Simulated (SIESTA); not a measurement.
The system is In3GaN4.

```xyz
8
Lattice="3.4929 0.0000 0.0000 -1.7464 3.0249 0.0000 0.0000 0.0000 11.3549" Properties=species:S:1:pos:R:3 pbc="T T T"
In    0.0000    2.0166    5.5698
In    0.0000    2.0166    0.0958
In    0.0000    0.0000    8.5111
Ga    0.0000    0.0000    2.8017
N     0.0000    2.0166    9.2691
N     0.0000    2.0166    3.3657
N     0.0000    0.0000    6.3371
N     0.0000    0.0000    0.8484
```

The cell comes from a database or a generator and needn't be the stable form of this composition.

```yaml
Program: SIESTA 5.4.2
Task: single point
Functional: PBEsol
Potentials_or_basis: PseudoDojo 0.4 standard (PBEsol files)
Basis: DZP (energy shift 0.003 Ry; two zetas on semicore shells)
Grid_cutoff: 800 Ry
Energy_shift: 0.003 Ry
k_mesh: 9 × 9 × 3
Occupations: fermi-dirac, width 0.05 eV
Spin: no spin polarisation
```

On this cell: pressure -2.6 GPa; largest force 0.075 eV/Å; band gap on the k mesh none (metal or under the smearing width).

The same run follows on a disturbed copy (atoms moved at random, drawn with an rms of 0.05 Å):

```
In Ga N
1.0
     3.49288    0.00000    0.00000
    -1.74644    3.02492    0.00000
     0.00000    0.00000   11.35486
In Ga N
3 1 4
Direct
  0.31798 0.65425 0.48733
  0.33935 0.67133 0.00872
  0.00321 0.00306 0.74935
  0.99075 0.99444 0.24595
  0.33912 0.66361 0.81485
  0.33559 0.67293 0.29551
  0.99646 0.99886 0.56112
  0.00933 0.01215 0.07648
```

Problem. What does the disturbed cell give?

Solution. The energy (extrapolated to zero smearing) moves by +7.3 meV/atom; pressure -2.5 GPa; largest force 0.875 eV/Å; band gap on the k mesh none (metal or under the smearing width).

Forces in eV/Å, atoms in the order of the input:
```
In   0.184  0.333  0.656
In  -0.025  0.207 -0.191
In   0.188 -0.193  0.101
Ga   0.165  0.238  0.255
N   -0.217  0.204  0.480
N   -0.132 -0.210 -0.108
N   -0.144 -0.287 -0.814
N   -0.017 -0.293 -0.377
```

Stress tensor (GPa, compression positive):
```
-4.07  0.11 -0.30
 0.11 -2.29 -0.35
-0.30 -0.35 -1.26
```

Caveats: the basis of atomic orbitals isn't converged, which shifts pressures, moduli and gaps.

Cost: of two timed runs behind this (PBEsol single point; inputs of 8 atoms), the shorter took 7.4 min of wall time and the longer 8.4 min, on one thread of AMD EPYC 7R43 (Zen 3). Launch command: `siesta In3GaN4.fdf > In3GaN4.out 2>&1`. The hosts were shared with other jobs, which can slow a run.
